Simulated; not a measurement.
Runs of the program on Al2O3. The structure is trigonal, space group R3m (No. 160). Conventional cell: a = 3.002 Å, b = 3.002 Å, c = 17.300 Å, α = 90.00°, β = 90.00°, γ = 120.00°. Al (site symmetry 3m) is surrounded by 5 O at 1.73 to 1.96 Å. Al (site symmetry 3m) is surrounded by 6 O at 1.96 to 1.98 Å. O (site symmetry 3m) has 4 Al at 1.96 Å as nearest neighbours. Around O (site symmetry 3m) lie 4 Al at 1.92 to 1.98 Å. O (site symmetry 3m) has 3 Al at 1.73 Å as nearest neighbours. Measurements of this composition are mostly on another form, of space group No. 167.

```tsv
level	cutoff (eV)	gap on the mesh (eV)	pressure (GPa)	relaxed volume (Å³/atom)
LDA	420	4.36	0.0	8.84
r2SCAN	500	5.06	0.0	9.03
PBEsol	420	(b)	0.0	9.10
PBE	420	4.01	0.0	9.31
BLYP	420	(c)	0.0	9.46
revPBE	420	3.95	0.0	9.46
RPBE	420	3.93	0.0	(a)
```

Alike in all rows: task relaxation of cell and atoms; potentials or basis built-in PAW; no spin polarisation; cell relaxed; k mesh 10 × 10 × 10; smearing fermi-dirac 0.05 eV.

**Question.** Fill in the values left out.

**Answer.** (a) 9.52; (b) 4.07; (c) 4.15.

Caveats: the plane-wave basis is chosen anew once the cell has moved, so the energies of steps on either side of that aren't comparable; the PAW data sets come from PBE, with cores solved anew for the run's functional, which leaves a small shift of forces and pressure (some runs).

A k mesh can miss the band edges.

Wall-clock times with 5 atoms in the input: LDA cell relaxation, 35 s; PBEsol cell relaxation, 35 s; revPBE cell relaxation, 40 s; RPBE cell relaxation, 40 s; PBE cell relaxation, 40 s; BLYP cell relaxation, 45 s; r2SCAN cell relaxation, 52 s. They ran on 2 threads of Arm Neoverse V1. Each time covers all that its run computed. The hosts were shared, and the program was a development build.
